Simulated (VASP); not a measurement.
A run of VASP 6.6.1 is set up as follows.

Contents of INCAR:

```
  ALGO = Normal
  EDIFF = 1E-6
  ENCUT = 520
  GGA = PE
  ISIF = 2
  ISMEAR = -1
  LASPH = T
  LCHARG = F
  LREAL = Auto
  LWAVE = F
  NBANDS = 154
  NELM = 80
  PREC = Accurate
  SIGMA = 0.05
```

File KPOINTS:

```
k-points
0
Gamma
  1 1 1
```

Contents of POSCAR:

```
MgTiO3
1.0
   -5.1878550000     -2.9952100000      4.7916870000
    5.1878550000     -2.9952100000      4.7916870000
    0.0000000000      5.9904190000      4.7916870000
Mg Ti O
8 8 24
Direct
    0.6086944496      0.6559008576      0.6289757879
    0.3556201966      0.3549648198      0.3734382097
    0.1154962789      0.1386657777      0.6479628109
    0.8527710208      0.8528481240      0.3441808526
    0.1456307339      0.6211451806      0.1451576070
    0.8416233464      0.3562589714      0.8398759915
    0.6447724620      0.1570371649      0.1409063727
    0.3283692650      0.8414136735      0.8795787999
    0.8458450527      0.8467510148      0.8563809421
    0.1400054373      0.1509926372      0.1418766104
    0.3553820460      0.3492523450      0.8482424976
    0.6300384281      0.6326021080      0.1497847747
    0.3493585949      0.8655256813      0.3579438321
    0.6342826632      0.1382202251      0.6460163097
    0.8602134584      0.3483448730      0.3734106078
    0.1494239041      0.6450815506      0.6325284897
    0.2333882334      0.5958501757      0.4095111169
    0.6004034481      0.3972173528      0.2370591772
    0.4000676502      0.2496586662      0.6148596217
    0.7478184423      0.4089307903      0.5951181160
    0.3954479201      0.6080791521      0.7822949149
    0.5770132397      0.7660123540      0.3906644407
    0.7378315583      0.1066072855      0.4072288882
    0.0935511443      0.9327419081      0.2555519428
    0.9030510025      0.7645544562      0.5958562407
    0.2568180148      0.8969669781      0.6159048888
    0.8887130862      0.0870330084      0.7735960473
    0.0908596103      0.2529111711      0.3926713110
    0.7305743090      0.6246538467      0.9310021427
    0.1027488388      0.4205295015      0.7541423259
    0.9062126674      0.2456891947      0.0980545729
    0.2712313990      0.3836863539      0.0830686806
    0.8973096730      0.5859478482      0.2468220938
    0.0733437276      0.7568439411      0.9080310421
    0.2398432858      0.1095196742      0.9106734322
    0.5937934117      0.9048082724      0.7275662605
    0.3898950632      0.7361846184      0.1195150328
    0.7483985532      0.9048601351      0.0983164877
    0.4055583212      0.0832863996      0.2545051683
    0.5942658956      0.2840413423      0.9026104221
```

Potentials or basis: VASP PAW PBE potentials, release 64 (Mg, Ti_sv, O).

Launch:

```console
$ cat potpaw_PBE.64/Mg/POTCAR potpaw_PBE.64/Ti_sv/POTCAR potpaw_PBE.64/O/POTCAR > POTCAR
$ mpirun -np 1 vasp_gam > vasp.out
```

(1) Estimate the band gap on the k mesh.

(2) Predict the pressure.

(3) Estimate the largest force.

Results:

(1) 2.71 eV, direct.

(2) -9.2 GPa.

(3) 2.885 eV/Å.

Caveat: the k mesh is coarse (spacing up to 0.82 Å⁻¹), so the values aren't converged; an odd mesh through Γ misses points on the zone boundary, where band edges often lie; forces of over 1 eV/Å show positions far from the minimum, so gaps and moduli don't describe the material at rest.

The PBE single point behind this (40 atoms in its input) took 3 min (wall time) on one MPI rank of Intel Xeon Platinum 8259CL (Skylake/Cascade Lake). The host was shared with other jobs, which can slow a run.
